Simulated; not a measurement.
# Stress against strain in AgI

```yaml
crystal:
  lattice:
    - [0.00000, 3.03350, 3.03350]
    - [3.03350, 0.00000, 3.03350]
    - [3.03350, 3.03350, 0.00000]
  atoms:
    - { symbol: Ag, position: [0.00000, 0.00000, 0.00000] }
    - { symbol: I, position: [0.50000, 0.50000, 0.50000] }
```

Atoms are numbered in the order listed.

The conventional cell has a = 6.067 Å, b = 6.067 Å, c = 6.067 Å, α = 90.00°, β = 90.00°, γ = 90.00°. Around Ag (atom 1) lie 6 I at 3.03 Å. I (atom 2) has 6 Ag at 3.03 Å as nearest neighbours.

The cell is COD entry 1509386, as deposited and not checked against the literature; nothing was relaxed.

No spin–orbit coupling, which matters for the heavy atoms here.

The calculation used DFT, PBE, all-electron LAPW, scalar-relativistic.

Sampling and basis: a Γ-centred 8×8×8 k mesh, Fermi–Dirac smearing of 0.02 eV, basis error target 0.25 meV/atom, no spin polarisation.

The strain is applied along the Cartesian axes of the cell as listed (the other components stay zero). Fractional coordinates are held (clamped ions).

σ is the change of stress from the unstrained cell, whose pressure is 1.76 GPa (positive in compression); in σ tension is positive, so slopes are stress–strain coefficients at that pressure.

Only quantities that a quadratic follows smoothly over the whole series are listed; rougher ones are left out.

| εzz | σzz (GPa) | σxx (GPa) |
| --- | --- | --- |
| -0.0300 | -2.52 | -1.06 |
| -0.0100 | -0.73 | -0.33 |
| 0.0000 | 0.00 | 0.00 |
| 0.0100 | 0.63 | 0.31 |
| 0.0200 | 1.18 | 0.60 |
| 0.0300 | 1.64 | 0.87 |

(1) Fit the series and read off the stiffness at zero strain.

(2) One run, at εzz = -0.0200, is withheld. Predict its row.

Results:

(1) Least-squares fits y = p0 + p1 x + p2 x² to the rows give σzz (GPa): p1 = 69.1, p2 = -490; σxx (GPa): p1 = 32.1, p2 = -110. So C11 = 69 GPa and C12 = 32 GPa, which gives B = (C11 + 2 C12)/3 = 44 GPa.

(2) The fits give -1.58, -0.69; the run gave -1.56, -0.68.

Run times: 7 timed runs behind this (inputs of 2 atoms) took 18 to 29 s of wall time each (median 28 s), on one thread of Arm Neoverse V1 (where recorded). Launch command of the longest: `dft run input.yaml --threads 1 --pin off --max-ram 3072MiB --backend cpu --events-out ev --progress --plain --runs-dir out`. Some hosts were shared, so the times are rough. The program was a development build.
